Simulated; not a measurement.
RbHS (P2_1/m) from a database of computed structures, relaxed with r2SCAN. It is monoclinic, P2_1/m (No. 11); conventional cell a = 4.590 Å, b = 5.138 Å, c = 6.899 Å, β = 101.3°, 26.59 Å³ an atom. Rb is surrounded by 3 H at 3.07–3.10 Å and 6 S at 3.41–3.49 Å; H is surrounded by 1 S at 1.34 Å and 3 Rb at 3.07–3.10 Å; S is surrounded by 1 H at 1.34 Å and 6 Rb at 3.41–3.49 Å.

The axes x, y and z are those of this cell:
```
CELL_PARAMETERS angstrom
4.58982 0.00000 0.01037
0.00000 5.13825 0.00000
-1.37236 0.00000 6.76158
ATOMIC_POSITIONS crystal
Rb 0.23063 0.25000 0.76172
Rb 0.76937 0.75000 0.23828
H 0.51914 0.25000 0.39611
H 0.48086 0.75000 0.60389
S 0.26515 0.25000 0.26026
S 0.73485 0.75000 0.73974
```

Unstrained: The PBE gap is direct at Γ: 3.151 eV. r2SCAN gives a direct gap of 3.672 eV at Γ. With HSE06 the gap is 4.241 eV and direct, at Γ. Meshes: PBE 6×6×4, r2SCAN 6×6×4, HSE06 4×4×2. Strains are changes of length per length. After each strain the atoms were relaxed again with r2SCAN in this cell and within any symmetry left, so distortions that break it or need a larger cell weren't tested; points keep the names that they have in the unstrained zone. No spin polarisation and no zero-point or thermal motion.

**Question.** Apply isotropic -4.85 % on every length. How far does the gap move, against the unstrained cell?

**Answer.** PBE: the gap goes from 3.151 to 3.482 eV (+0.331 eV). r2SCAN: the gap goes from 3.672 to 3.960 eV (+0.288 eV). HSE06: the gap goes from 4.241 to 4.614 eV (+0.373 eV). The r2SCAN energy rises by 30.4 meV an atom.

**Question.** Apply isotropic +1.65 % on every length. How far does the gap move, against the unstrained cell?

**Answer.** PBE: the gap goes from 3.151 to 3.049 eV (-0.102 eV). r2SCAN: the gap goes from 3.672 to 3.567 eV (-0.105 eV). HSE06: the gap goes from 4.241 to 4.127 eV (-0.114 eV). The r2SCAN energy rises by 2.7 meV an atom.

**Question.** Apply biaxial +5.91 % in x and y, z held. How far does the gap move, against the unstrained cell?

**Answer.** PBE: the gap goes from 3.151 to 2.901 eV (-0.250 eV). r2SCAN: the gap goes from 3.672 to 3.414 eV (-0.258 eV). HSE06: the gap goes from 4.241 to 3.956 eV (-0.285 eV). The r2SCAN energy rises by 17.5 meV an atom.

Spin-orbit coupling is left out.

The meshes of the hybrids are coarse, so their gaps aren't converged to the digits shown.

Wall time of the runs with 6 atoms in the input: PBE single point (4 runs), 3.5 to 4.7 s each; r2SCAN single point (4 runs), 7.9 to 10 s each; HSE06 single point (4 runs), 42 to 58 s each. They ran on 4 threads of Arm Neoverse V1. Launch command: `dft run input.yaml --threads 4 --pin off --max-ram 4608MiB --backend cpu --events-out ev --progress --plain --runs-dir out`. The times give a sense of scale, and aren't a controlled comparison. The hosts were shared, and the program was a development build.
